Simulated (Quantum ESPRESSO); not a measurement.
TlCl:

```
CELL_PARAMETERS angstrom
3.83400 0.00000 0.00000
0.00000 3.83400 0.00000
0.00000 0.00000 3.83400
ATOMIC_POSITIONS crystal
Tl 0.00000 0.00000 0.00000
Cl 0.50000 0.50000 0.50000
```

Base run:

- Program: Quantum ESPRESSO 7.5
- Functional: PBE
- Potentials or basis: PseudoDojo 0.4.1 SR PBE standard
- Cutoff: 844 eV
- Density cutoff: 3374 eV
- k mesh: 10 × 10 × 10
- Occupations: fermi-dirac, width 0.05 eV
- Spin: no spin polarisation

Its results: band gap on the k mesh 2.08 eV, direct; pressure 1.2 GPa.

Question: The run is repeated on the same cell with these changes: k mesh from 10 × 10 × 10 to 2 × 2 × 2. What comes out?

Answer: Band gap on the k mesh 1.98 eV, direct; pressure 4.4 GPa.

Caveats: some runs use coarse meshes; spin-orbit coupling is left out, which as a rule narrows the gap of such compounds by several tenths of an eV; on a mesh that holds Γ this program's dielectric tensor can be off by some percent beyond the error of the mesh (some runs); the cell is more than 3 GPa from zero pressure, which shifts response properties (some runs).

A k mesh can miss the band edges.

Of two timed runs behind this (inputs of 2 atoms), the shorter took 61 s of wall time and the longer 11 min, on one thread of Intel Xeon at 2.5 GHz (Skylake/Cascade Lake). The hosts were shared, so the times are rough.
